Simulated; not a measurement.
**RbCl: the band gap up the ladder of functionals**

The task here is to estimate one member of a computed series from the others.

Program: an electronic-structure code. PAW datasets, plane waves. Spin-unpolarised throughout; all numbers are computed.

## The system as given

The cell was relaxed beforehand with r2SCAN.

Space group Pm-3m (No. 221), cubic; a = 3.932 Å in the conventional setting, 30.41 Å³ an atom. Around Rb lie 8 Cl at 3.41 Å; around Cl lie 8 Rb at 3.41 Å.

Structure file:

```
Rb Cl
1.0
     3.93246    0.00000    0.00000
     0.00000    3.93246    0.00000
     0.00000    0.00000    3.93246
Rb Cl
1 1
Direct
  0.00000 0.00000 0.00000
  0.50000 0.50000 0.50000
```

Set-up of the first run:

input.yaml reads:

```yaml
crystal:
  lattice:
    - [3.9324571035, 0.0, 0.0]
    - [0.0, 3.9324571035, 0.0]
    - [0.0, 0.0, 3.9324571035]
  atoms:
    - { symbol: Rb, position: [0.0, 0.0, 0.0] }
    - { symbol: Cl, position: [0.5, 0.5, 0.5] }
kpoints:
  mp_grid: { grid: [6, 6, 6] }
  band_path:
    path:
      - [[0.0, 0.0, 0.0], [2.108287032827e-51, 0.5, 9.077933429961e-70], [0.5, 0.5, 7.754411550812e-35], [0.0, 0.0, 0.0], [0.5, 0.5, 0.5], [2.108287032827e-51, 0.5, 9.077933429961e-70]]
      - [[0.5, 0.5, 0.5], [0.5, 0.5, 7.754411550812e-35]]
    npoints: 10
hamiltonian:
  xc: pbe
scf:
  occupations: { method: fermi_dirac, width: 0.02 }
  n_extra_bands: 4
output:
  forces: true
  stress: true
  eigenvalues: true
```

Run with:

```
> dft run input.yaml --threads 2 --pin off --max-ram 2211MiB --backend cpu --events-out ev --progress --plain --runs-dir out
```

Steps of the session up to this table: Band structure with PBE; r2SCAN at the same geometry; HSE06; PBE+SOC; Single point with PBE0; LDA at the same geometry; Quasiparticle levels, G0W0@PBE; DDH-PBE0 at the same geometry; HSE06+SOC at the same geometry; Single point with Hartree-Fock; Single point with LC-ωPBE.

One table of the session follows, with a row left open; its other results are not shown here.

```
                     level  gap (eV)
                       PBE      4.98
                    r2SCAN      5.76
                     HSE06      6.32
                   PBE+SOC      4.98
                      PBE0      7.05
                       LDA      4.54
G0W0@PBE (181 empty bands)      7.46
G0W0@PBE (450 empty bands)      7.59
                  DDH-PBE0      8.12
                 HSE06+SOC      6.32
              Hartree-Fock         ?
                   LC-ωPBE     11.74
```

Estimate the missing values for Hartree-Fock.

**Answer.** gap (eV): 13.56. In the column «gap (eV)» it is the highest.

Meshes: PBE 6×6×6, r2SCAN 6×6×6, HSE06 4×4×4, PBE+SOC 6×6×6, PBE0 4×4×4, LDA 6×6×6, DDH-PBE0 4×4×4, HSE06+SOC 4×4×4, Hartree-Fock 4×4×4, LC-ωPBE 4×4×4.

What this shows: The gap runs from 4.54 eV (LDA) to 13.56 eV (Hartree-Fock). PBE reaches 66 % of the G0W0@PBE value, and r2SCAN 76 %. PBE0 lies 0.73 eV above HSE06, which differs from it by screening the long-range exchange. Hartree-Fock lies above G0W0@PBE by 6.0 eV. G0W0 values are finite-basis, finite-mesh values.

To keep in mind: Warnings in the runs' records: stress scf threshold loose, stress exchange threshold loose.

Cost: 12 timed runs behind this (inputs of 2 atoms) needed 0.54 to 99 s of wall time each (median 12 s), on 2 threads (processor not recorded). Among them: LDA single point, 0.54 s; PBE band structure, 0.79 s; r2SCAN single point, 1.6 s; LC-wPBE single point, 10 s; PBE0 single point, 12 s; HSE06 single point, 13 s. This isn't a like-for-like benchmark. The program was a development build.
